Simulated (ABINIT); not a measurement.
# FeS2 (Marcasite) (Pnnm) in ABINIT: notebook

The runs below take FeS2 (Marcasite) through single point, with PBE, LDA.

All numbers are computed with ABINIT 10.8.3 (patched build); they aren't measurements. Logs are shortened: lines on timing, memory, paths and dates and some standing lists are left out, and cuts for length are marked. The log counts tension as positive stress, the text compression.

**1. Starting point**

The structure is orthorhombic, space group Pnnm (No. 58). The conventional cell has a = 4.440 Å, b = 5.390 Å, c = 3.370 Å, α = 90.00°, β = 90.00°, γ = 90.00°. Fe (site symmetry 2/m) has 6 S at 2.21 to 2.24 Å as nearest neighbours. S (site symmetry m) is surrounded by 3 Fe at 2.21 to 2.24 Å and 1 S at 2.25 Å.

**2. Single point, PBE, collinear spin, ferromagnetic start**

run.abi reads:

```
# Pseudopotentials
pp_dirpath "./"
pseudos "Fe.GGA_PBE-JTH.xml, S.GGA_PBE-JTH.xml"

# Structure
acell 3*1.0
rprim
     8.3903839933     0.0000000000     0.0000000000
     0.0000000000    10.1856238117     0.0000000000
     0.0000000000     0.0000000000     6.3683770400
ntypat 2
znucl 26 16
natom 6
typat 1 1 2 2 2 2
xred
     0.5000000000     0.5000000000     0.5000000000
     0.0000000000     0.0000000000     0.0000000000
     0.7030000000     0.1250000000     0.5000000000
     0.7970000000     0.6250000000     0.0000000000
     0.2970000000     0.8750000000     0.5000000000
     0.2030000000     0.3750000000     0.0000000000
chkprim 0
chksymtnons 0
tolsym 1.0e-6

# Plane-wave basis
ecut 20.0
pawecutdg 40.0

# k points
kptopt 1
ngkpt 2 2 3
nshiftk 1
shiftk 0.0 0.0 0.0

# Exchange and correlation
ixc 11

# Bands and occupations
nband 36
occopt 3
tsmear 0.00183747

# Spin
nsppol 2
spinat
     0.0000000000     0.0000000000     3.0000000000
     0.0000000000     0.0000000000     3.0000000000
     0.0000000000     0.0000000000     0.0000000000
     0.0000000000     0.0000000000     0.0000000000
     0.0000000000     0.0000000000     0.0000000000
     0.0000000000     0.0000000000     0.0000000000

# SCF cycle
nstep 100
tolvrs 1.0e-9

# Output
iomode 3
prtwf 0
prtden 0
prteig 0
prtebands 0
```

Potentials or basis: JTH PAW PBE v2.0.

The run is started by

```console
$ abinit run.abi > log 2>&1
```

run.abo:

```text
.Version 10.8.3 of ABINIT
 Symmetries : space group Pn n m (# 58); Bravais oP (primitive ortho.)
================================================================================
 Values of the parameters that define the memory need of the present run
     intxc =       0    ionmov =       0      iscf =      17    lmnmax =      18
     lnmax =       6     mgfft =      45  mpssoang =       3    mqgrid =    3001
     natom =       6  nloc_mem =       2    nspden =       2   nspinor =       1
    nsppol =       2      nsym =       8    n1xccc =       1    ntypat =       2
    occopt =       3   xclevel =       2
       mpw =        2331          nfft =       43740          nkpt =           8
 PAW method is used; the additional fine FFT grid is defined by:
   mgfftf=        60    nfftf =    115200
================================================================================
================================================================================

--------------------------------------------------------------------------------
------------- Echo of variables that govern the present computation ------------
--------------------------------------------------------------------------------
 -outvars: echo values of preprocessed input variables --------
            acell      1.0000000000E+00  1.0000000000E+00  1.0000000000E+00 Bohr
              amu      5.58470000E+01  3.20660000E+01
          chkprim           0
      chksymtnons           0
             ecut      2.00000000E+01 Hartree
              ixc          11
         kptrlatt        2    0    0      0    2    0      0    0    3
          kptrlen      1.67807680E+01
            natom           6
            nband          36
            ngfft          36      45      27
          ngfftdg          48      60      40
             nkpt           8
           nspden           2
           nsppol           2
            nstep         100
             nsym           8
           ntypat           2
           occopt           3
        pawecutdg      4.00000000E+01 Hartree
         pawxcdev           0
           prtden           0
        prtebands           0
           prteig           0
            prtwf           0
            rprim      8.3903839933E+00  0.0000000000E+00  0.0000000000E+00
                       0.0000000000E+00  1.0185623812E+01  0.0000000000E+00
                       0.0000000000E+00  0.0000000000E+00  6.3683770400E+00
          spgroup          58
           spinat      0.0000000000E+00  0.0000000000E+00  3.0000000000E+00
                       0.0000000000E+00  0.0000000000E+00  3.0000000000E+00
                       0.0000000000E+00  0.0000000000E+00  0.0000000000E+00
                       0.0000000000E+00  0.0000000000E+00  0.0000000000E+00
                       0.0000000000E+00  0.0000000000E+00  0.0000000000E+00
                       0.0000000000E+00  0.0000000000E+00  0.0000000000E+00
           tolsym      1.00000000E-06
           tolvrs      1.00000000E-09
           tsmear      1.83747000E-03 Hartree
            typat      1  1  2  2  2  2
           useylm           1
           xangst      2.2199999985E+00  2.6949999982E+00  1.6849999989E+00
                       0.0000000000E+00  0.0000000000E+00  0.0000000000E+00
                       3.1213199979E+00  6.7374999954E-01  1.6849999989E+00
                       3.5386799976E+00  3.3687499977E+00  0.0000000000E+00
                       1.3186799991E+00  4.7162499968E+00  1.6849999989E+00
                       9.0131999938E-01  2.0212499986E+00  0.0000000000E+00
            xcart      4.1951919966E+00  5.0928119058E+00  3.1841885200E+00
                       0.0000000000E+00  0.0000000000E+00  0.0000000000E+00
                       5.8984399473E+00  1.2732029765E+00  3.1841885200E+00
                       6.6871360427E+00  6.3660148823E+00  0.0000000000E+00
                       2.4919440460E+00  8.9124208352E+00  3.1841885200E+00
                       1.7032479506E+00  3.8196089294E+00  0.0000000000E+00
             xred      5.0000000000E-01  5.0000000000E-01  5.0000000000E-01
                       0.0000000000E+00  0.0000000000E+00  0.0000000000E+00
                       7.0300000000E-01  1.2500000000E-01  5.0000000000E-01
                       7.9700000000E-01  6.2500000000E-01  0.0000000000E+00
                       2.9700000000E-01  8.7500000000E-01  5.0000000000E-01
                       2.0300000000E-01  3.7500000000E-01  0.0000000000E+00
            znucl       26.00000   16.00000

================================================================================

 chkinp: Checking input parameters for consistency.

================================================================================
== DATASET  1 ==================================================================

--- !DatasetInfo
iteration_state: {dtset: 1, }
dimensions: {natom: 6, nkpt: 8, mband: 36, nsppol: 2, nspinor: 1, nspden: 2, mpw: 2331, }
cutoff_energies: {ecut:  20.0, pawecutdg:  40.0, }
electrons: {nelect:   5.60000000E+01, charge:   0.00000000E+00, occopt:   3.00000000E+00, tsmear:   1.83747000E-03, }
meta: {optdriver: 0, ionmov: 0, optcell: 0, iscf: 17, paral_kgb: 0, }
...
[... 137 lines left out ...]
       0.000000000000      0.000000000000      0.000000000000
       0.703000000000      0.125000000000      0.500000000000
       0.797000000000      0.625000000000      0.000000000000
       0.297000000000      0.875000000000      0.500000000000
       0.203000000000      0.375000000000      0.000000000000
 rms dE/dt=  1.0845E-02; max dE/dt=  2.2973E-02; dE/dt below (all hartree)
    1       0.000000000000      0.000000000000      0.000000000000
    2       0.000000000000      0.000000000000      0.000000000000
    3      -0.022972750221     -0.001234922571      0.000000000000
    4       0.022972750221     -0.001234922571      0.000000000000
    5       0.022972750221      0.001234922571      0.000000000000
    6      -0.022972750221      0.001234922571      0.000000000000

 cartesian coordinates (angstrom) at end:
    1      2.21999999848376     2.69499999816297     1.68499999885983
    2      0.00000000000000     0.00000000000000     0.00000000000000
    3      3.12131999786817     0.67374999954074     1.68499999885983
    4      3.53867999758312     3.36874999770372     0.00000000000000
    5      1.31867999909935     4.71624999678521     1.68499999885983
    6      0.90131999938441     2.02124999862223     0.00000000000000

 cartesian forces (hartree/bohr) at end:
    1     -0.00000000000000    -0.00000000000000    -0.00000000000000
    2     -0.00000000000000    -0.00000000000000    -0.00000000000000
    3      0.00273798556050     0.00012124172206    -0.00000000000000
    4     -0.00273798556050     0.00012124172206    -0.00000000000000
    5     -0.00273798556050    -0.00012124172206    -0.00000000000000
    6      0.00273798556050    -0.00012124172206    -0.00000000000000
 frms,max,avg= 1.2919636E-03 2.7379856E-03   0.000E+00  0.000E+00  0.000E+00 h/b

 cartesian forces (eV/Angstrom) at end:
    1     -0.00000000000000    -0.00000000000000    -0.00000000000000
    2     -0.00000000000000    -0.00000000000000    -0.00000000000000
    3      0.14079287833676     0.00623450001688    -0.00000000000000
    4     -0.14079287833676     0.00623450001688    -0.00000000000000
    5     -0.14079287833676    -0.00623450001688    -0.00000000000000
    6      0.14079287833676    -0.00623450001688    -0.00000000000000
 frms,max,avg= 6.6435438E-02 1.4079288E-01   0.000E+00  0.000E+00  0.000E+00 e/A
 length scales=  1.000000000000  1.000000000000  1.000000000000 bohr
              =  0.529177210544  0.529177210544  0.529177210544 angstroms
 Fermi (or HOMO) energy (hartree) =   0.36769   Average Vxc (hartree)=  -0.43596
 Magnetization (Bohr magneton)=  5.87018434E-10
 Total spin up =  2.80000000E+01   Total spin down =  2.80000000E+01
 Eigenvalues (hartree) for nkpt=   8  k points, SPIN UP:
 kpt#   1, nband= 36, wtk=  0.08333, kpt=  0.0000  0.0000  0.0000 (reduced coord)
  -2.83267   -2.83266   -1.59072   -1.59071   -1.58615   -1.58613   -1.58293   -1.58293
  -0.26908   -0.18029   -0.11325   -0.08637    0.06737    0.12187    0.14509    0.16562
   0.19536    0.19912    0.21261    0.21834    0.22312    0.29689    0.29694    0.30817
   0.31349    0.31996    0.32211    0.33116    0.39253    0.40215    0.44852    0.46372
   0.47412    0.48832    0.54459    0.55879
      occupation numbers for kpt#   1
   1.00000    1.00000    1.00000    1.00000    1.00000    1.00000    1.00000    1.00000
   1.00000    1.00000    1.00000    1.00000    1.00000    1.00000    1.00000    1.00000
   1.00000    1.00000    1.00000    1.00000    1.00000    1.00000    1.00000    1.00000
   1.00000    1.00000    1.00000    1.00000    0.00000    0.00000    0.00000    0.00000
   0.00000    0.00000    0.00000    0.00000
 prteigrs : prtvol=0 or 1, do not print more k-points.

 Eigenvalues (hartree) for nkpt=   8  k points, SPIN DOWN:
 kpt#   1, nband= 36, wtk=  0.08333, kpt=  0.0000  0.0000  0.0000 (reduced coord)
  -2.83267   -2.83266   -1.59072   -1.59071   -1.58615   -1.58613   -1.58293   -1.58293
  -0.26908   -0.18029   -0.11325   -0.08637    0.06737    0.12187    0.14509    0.16562
   0.19536    0.19912    0.21261    0.21834    0.22312    0.29689    0.29694    0.30817
   0.31349    0.31996    0.32211    0.33116    0.39253    0.40215    0.44852    0.46372
   0.47412    0.48832    0.54459    0.55879
      occupation numbers for kpt#   1
   1.00000    1.00000    1.00000    1.00000    1.00000    1.00000    1.00000    1.00000
   1.00000    1.00000    1.00000    1.00000    1.00000    1.00000    1.00000    1.00000
   1.00000    1.00000    1.00000    1.00000    1.00000    1.00000    1.00000    1.00000
   1.00000    1.00000    1.00000    1.00000    0.00000    0.00000    0.00000    0.00000
   0.00000    0.00000    0.00000    0.00000
 prteigrs : prtvol=0 or 1, do not print more k-points.

--- !EnergyTerms
iteration_state     : {dtset: 1, }
comment             : Components of total free energy in Hartree
kinetic             :  4.29475697124640E+01
hartree             :  7.89763269320731E+01
xc                  : -2.18356738971934E+01
Ewald energy        : -1.82980127000462E+02
psp_core            :  7.72726634763023E+00
local_psp           : -2.00580296458590E+02
PAW spherical_terms : -1.45436056536228E+01
internal            : -2.90288540017701E+02
'-kT*entropy'       : -4.26851896240989E-07
total_energy        : -2.90288540444553E+02
total_energy_eV     : -7.89915359681881E+03
...

--- !EnergyTermsDC
iteration_state     : {dtset: 1, }
comment             : '"Double-counting" decomposition of free energy'
band_energy         : -2.42614472019357E+01
Ewald energy        : -1.82980127000462E+02
psp_core            :  7.72726634763023E+00
xc_dc               : -7.64153588232101E+01
PAW spherical_terms : -1.43588683330712E+01
internal            : -2.90288535011049E+02
'-kT*entropy'       : -4.26851896240989E-07
total_energy_dc     : -2.90288535437901E+02
total_energy_dc_eV  : -7.89915346058086E+03
...

--- !EnergyTermsWithPAWCore
iteration_state     : {dtset: 1, }
comment             : 'Components of total free energy, including PAW core contributions'
Total energy        : -4.14246527292629E+03
Total energy DC     : -4.14246526791964E+03
Total energy (eV)   : -1.12722222552160E+05
Total energy DC (eV): -1.12722222415923E+05
...

 Cartesian components of stress tensor (hartree/bohr^3)
  sigma(1 1)=  3.15441823E-05  sigma(3 2)=  0.00000000E+00
  sigma(2 2)= -4.57912931E-06  sigma(3 1)=  0.00000000E+00
  sigma(3 3)= -1.34629271E-05  sigma(2 1)=  0.00000000E+00

-Cartesian components of stress tensor (GPa)         [Pressure= -1.3242E-01 GPa]
- sigma(1 1)=  9.28061885E-01  sigma(3 2)=  0.00000000E+00
- sigma(2 2)= -1.34722636E-01  sigma(3 1)=  0.00000000E+00
- sigma(3 3)= -3.96092991E-01  sigma(2 1)=  0.00000000E+00

== END DATASET(S) ==============================================================
================================================================================

 -outvars: echo values of variables after computation  --------
            acell      1.0000000000E+00  1.0000000000E+00  1.0000000000E+00 Bohr
           etotal     -2.9028853544E+02
            fcart     -0.0000000000E+00 -0.0000000000E+00 -0.0000000000E+00
                      -0.0000000000E+00 -0.0000000000E+00 -0.0000000000E+00
                       2.7379855605E-03  1.2124172206E-04 -0.0000000000E+00
                      -2.7379855605E-03  1.2124172206E-04 -0.0000000000E+00
                      -2.7379855605E-03 -1.2124172206E-04 -0.0000000000E+00
                       2.7379855605E-03 -1.2124172206E-04 -0.0000000000E+00
            rprim      8.3903839933E+00  0.0000000000E+00  0.0000000000E+00
                       0.0000000000E+00  1.0185623812E+01  0.0000000000E+00
                       0.0000000000E+00  0.0000000000E+00  6.3683770400E+00
           strten      3.1544182331E-05 -4.5791293093E-06 -1.3462927125E-05
                       0.0000000000E+00  0.0000000000E+00  0.0000000000E+00
           xangst      2.2199999985E+00  2.6949999982E+00  1.6849999989E+00
                       0.0000000000E+00  0.0000000000E+00  0.0000000000E+00
                       3.1213199979E+00  6.7374999954E-01  1.6849999989E+00
                       3.5386799976E+00  3.3687499977E+00  0.0000000000E+00
                       1.3186799991E+00  4.7162499968E+00  1.6849999989E+00
                       9.0131999938E-01  2.0212499986E+00  0.0000000000E+00
             xred      5.0000000000E-01  5.0000000000E-01  5.0000000000E-01
                       0.0000000000E+00  0.0000000000E+00  0.0000000000E+00
                       7.0300000000E-01  1.2500000000E-01  5.0000000000E-01
                       7.9700000000E-01  6.2500000000E-01  0.0000000000E+00
                       2.9700000000E-01  8.7500000000E-01  5.0000000000E-01
                       2.0300000000E-01  3.7500000000E-01  0.0000000000E+00
 Calculation completed.
```

Wall time 89 s (1 thread of Arm Neoverse V1, shared host); peak memory 0.18 GiB.

Results:

```
Free energy                                           : -7899.1535 eV
Largest force                                         : 0.141 eV/Å
Band gap on the k mesh                                : 1.15 eV, indirect (least direct gap 1.19 eV)
Net moment                                            : 0.00 μB per cell
Valence electrons inside the program's atomic spheres : Fe 14.64; S 3.59
```

Forces on the atoms (eV/Å):
```
Fe   0.000  0.000  0.000
Fe   0.000  0.000  0.000
S    0.141  0.006  0.000
S   -0.141  0.006  0.000
S   -0.141 -0.006  0.000
S    0.141 -0.006  0.000
```

Caveat: the k mesh is coarse (spacing up to 0.71 Å⁻¹), so the values aren't converged; the cutoff is too short for stress, so the log's stress isn't used; the starting moments collapsed, and a magnetic state may lie lower; an odd mesh through Γ misses points on the zone boundary, where band edges often lie.

(Part 1 of 2 ends here.)
